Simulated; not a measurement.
This script for a short molecular-dynamics run of CdO, space group Fm-3m with the program's Python interface holds a mistake.

`md_cdo.py`:
```python
from dataclasses import dataclass

import dft as az
from ase import Atoms
from ase.neighborlist import neighbor_list
import numpy as np


@dataclass
class Settings:
    ecut: int = 550
    kmesh: tuple[int, ...] = (3, 3, 3)
    filling: str = "fermi_dirac"
    scf_tol: float = 1e-07
    n_steps: int = 10
    temperature_k: int = 2000


settings = Settings()


def main() -> None:
    crystal = (
        az.Lattice.of((0.0, 2.3495, 2.3495), (2.3495, 0.0, 2.3495), (2.3495, 2.3495, 0.0))
        .atom("Cd", (0.0, 0.0, 0.0))
        .atom("O", (0.5, 0.5, 0.5))
    )

    job = (
        crystal.supercell(2, 2, 1).calculation()
        .functional(az.Functional.PBESOL)
        .basis(settings.ecut)
        .kpoints(*settings.kmesh, center="gamma")
        .occupations(settings.filling)
        .scf(tolerance=settings.scf_tol)
        .md(az.Ensemble.NPT_LANGEVIN, timestep=2.0, steps=settings.n_steps, temperature=settings.temperature_k, friction=0.05, pressure=0, initial_velocities="maxwell_boltzmann", seed=568)
    )
    steps = []


    def follow(event):
        if event["event"] != "md_step":
            return
        row = event["data"]
        steps.append(row)
        print(f"t = {row['time_fs']:6.1f} fs  E_pot = {row['lagrangian_ev']:.4f} eV  E_kin = {row['e_kin_ev']:.4f} eV  T = {row['temperature_k']:7.1f} K")


    result = job.session().execute(on_event=follow)
    report = result.report

    temperature = np.array([s["temperature_k"] for s in steps])
    print(f"mean temperature of the second half {temperature[len(steps) // 2 :].mean():.1f} K")

    symbols = [site.symbol for site in result.lattice.sites]
    pairs = np.concatenate([neighbor_list("d", Atoms(symbols, positions=s["positions_ang"], cell=result.lattice.cell_ang, pbc=True), 4.5) for s in steps[len(steps) // 2 :]])
    counts, edges = np.histogram(pairs, bins=np.arange(0.5, 4.51, 0.25))
    for low, count in zip(edges, counts / (len(symbols) * len(steps[len(steps) // 2 :]))):
        print(f"{low:4.2f}-{low + 0.25:4.2f} A  {count:6.2f} neighbours an atom")

    print("last positions (A) and velocities (A/fs)")
    for site, xyz, vel in zip(result.lattice.sites, steps[-1]["positions_ang"], steps[-1]["velocities_ang_fs"]):
        print(f"{site.symbol:2s}", " ".join(f"{v:8.4f}" for v in xyz), " ", " ".join(f"{v:9.5f}" for v in vel))


if __name__ == "__main__":
    main()
```

```console
$ python md_cdo.py
DeckWarning: md: disabling space-group detection — thermal motion breaks the input geometry's symmetry, so no spatial operation reduces the k-mesh or symmetrises the density; time reversal is kept, so that k and −k are solved as one point where they differ and the mesh holds both, and exact exchange and, on two spinor components, a DFT+U term hold to it where the run has them: on two components no moment then forms, and a state that bears one, which a typed moment (crystal.atoms[].spin; refused beside efield: under a hybrid functional) reaches, can lie lower, under hf by electronvolts; crystal.symmetry.detect: false (a key that needs symmetry detection or time reversal refuses this as the deck is read) with time_reversal: false beside it drops time reversal too
DeckWarning: md.ensemble: scf.convergence.dr2_threshold = 1e-7 eV (the SCF's general default) is looser than the 4e-8 eV advised for a trajectory that moves its cell on the stress, at its friction, temperature and timestep (5e-9 eV for each atom of the cell: 8). What an SCF threshold leaves in a stress goes as its square root, and in the free energy as the threshold itself, and one threshold admits the most on a small cell: of the crystals measured, under no hybrid functional and no lock of the moments, on runs that ended without the residual-converged pass, on stresses that held no estimate of that error, the worst erred by over 100 MPa in a component at 1e-7 eV an atom and by under 5 at 1e-10. Set scf.convergence.dr2_threshold to 4e-8 eV or tighter. The threshold is an SCF's pass mark: one that does not reach it within its budget of iterations ends unconverged, or closes short of it on a stop that the run arms, and scf.convergence.dr2_threshold's page says what that costs each kind of run
Traceback (most recent call last):
  File "md_cdo.py", line 67, in <module>
    main()
    ~~~~^^
  File "md_cdo.py", line 49, in main
    result = job.session().execute(on_event=follow)
             ^^^^^^^^^^^^^^^^^^^^^
AttributeError: 'dft.Session' object has no attribute 'execute'
$ echo $?
1
```
(Warnings from the package without file and line.)

Why does it end like this?

The fault: a session has to be planned before it's executed. The change:

```diff
--- before
+++ after
@@ -48,3 +48,3 @@
 
-    result = job.session().execute(on_event=follow)
+    result = job.session().plan(threads=1).execute(on_event=follow)
     report = result.report
```

The mended script runs so:

```console
$ python md_cdo.py
DeckWarning: md: disabling space-group detection — thermal motion breaks the input geometry's symmetry, so no spatial operation reduces the k-mesh or symmetrises the density; time reversal is kept, so that k and −k are solved as one point where they differ and the mesh holds both, and exact exchange and, on two spinor components, a DFT+U term hold to it where the run has them: on two components no moment then forms, and a state that bears one, which a typed moment (crystal.atoms[].spin; refused [...]
DeckWarning: md.ensemble: scf.convergence.dr2_threshold = 1e-7 eV (the SCF's general default) is looser than the 4e-8 eV advised for a trajectory that moves its cell on the stress, at its friction, temperature and timestep (5e-9 eV for each atom of the cell: 8). What an SCF threshold leaves in a stress goes as its square root, and in the free energy as the threshold itself, and one threshold admits the most on a small cell: of the crystals measured, under no hybrid functional and no lock of the [...]
t =    0.0 fs  E_pot = -34977.9152 eV  E_kin = 1.8096 eV  T =  1750.0 K
t =    2.0 fs  E_pot = -34977.9058 eV  E_kin = 2.2269 eV  T =  2153.5 K
t =    4.0 fs  E_pot = -34977.8792 eV  E_kin = 2.3718 eV  T =  2293.6 K
t =    6.0 fs  E_pot = -34977.8374 eV  E_kin = 2.3423 eV  T =  2265.1 K
t =    8.0 fs  E_pot = -34977.7800 eV  E_kin = 2.1924 eV  T =  2120.1 K
t =   10.0 fs  E_pot = -34977.7049 eV  E_kin = 2.4825 eV  T =  2400.7 K
t =   12.0 fs  E_pot = -34977.6067 eV  E_kin = 2.6069 eV  T =  2521.0 K
t =   14.0 fs  E_pot = -34977.4963 eV  E_kin = 2.1612 eV  T =  2090.0 K
t =   16.0 fs  E_pot = -34977.3975 eV  E_kin = 1.5990 eV  T =  1546.3 K
t =   18.0 fs  E_pot = -34977.3093 eV  E_kin = 1.7114 eV  T =  1655.0 K
t =   20.0 fs  E_pot = -34977.2199 eV  E_kin = 1.2403 eV  T =  1199.4 K
mean temperature of the second half 1902.0 K
0.50-0.75 A    0.00 neighbours an atom
0.75-1.00 A    0.00 neighbours an atom
1.00-1.25 A    0.00 neighbours an atom
1.25-1.50 A    0.00 neighbours an atom
1.50-1.75 A    0.00 neighbours an atom
1.75-2.00 A    0.00 neighbours an atom
2.00-2.25 A    1.17 neighbours an atom
2.25-2.50 A    3.46 neighbours an atom
2.50-2.75 A    1.38 neighbours an atom
2.75-3.00 A    0.00 neighbours an atom
3.00-3.25 A    2.25 neighbours an atom
3.25-3.50 A    8.75 neighbours an atom
3.50-3.75 A    1.00 neighbours an atom
3.75-4.00 A    2.08 neighbours an atom
4.00-4.25 A    5.50 neighbours an atom
4.25-4.50 A    1.00 neighbours an atom
last positions (A) and velocities (A/fs)
Cd  -0.0922   0.0492  -0.0622    -0.00500   0.00153  -0.00254
O    2.4383   2.6012   2.2522     0.00269   0.00394  -0.00061
Cd   2.3511  -0.0587   2.3344    -0.00012  -0.00191  -0.00182
O    4.5900   2.4185   4.8774    -0.00330  -0.00545   0.00223
Cd  -0.1201   2.3958   2.4240    -0.00286   0.00129   0.00347
O    2.2638   4.6139   4.7400    -0.01307   0.00833  -0.00069
Cd   2.5622   2.4137   4.6867     0.00851   0.00342   0.00091
O    4.5665   4.6281   7.2486    -0.00670  -0.00896   0.00493
```
(Warnings from the package without file and line, shortened.)

What to keep in mind:
- Absolute energies stand on the zero of these potentials, so only differences at equal settings mean something. A total without «per atom» is that of the cell as typed.
- The gap on the mesh is very small: a semilocal functional closes or nearly closes the gap of many narrow semiconductors.
- The starting cell is as deposited in a crystallographic database; the results hold for this polymorph, which needn't be the stable one.
- A small cell, a coarse mesh and a very short run: it shows the set-up and gives no equilibrium averages.
- Wall time of the script: 2 min on 1 thread of Arm Neoverse V1, with other jobs on the host, peak memory 0.61 GiB.

(Lines on the test bed's own set-up are left out of the output.)
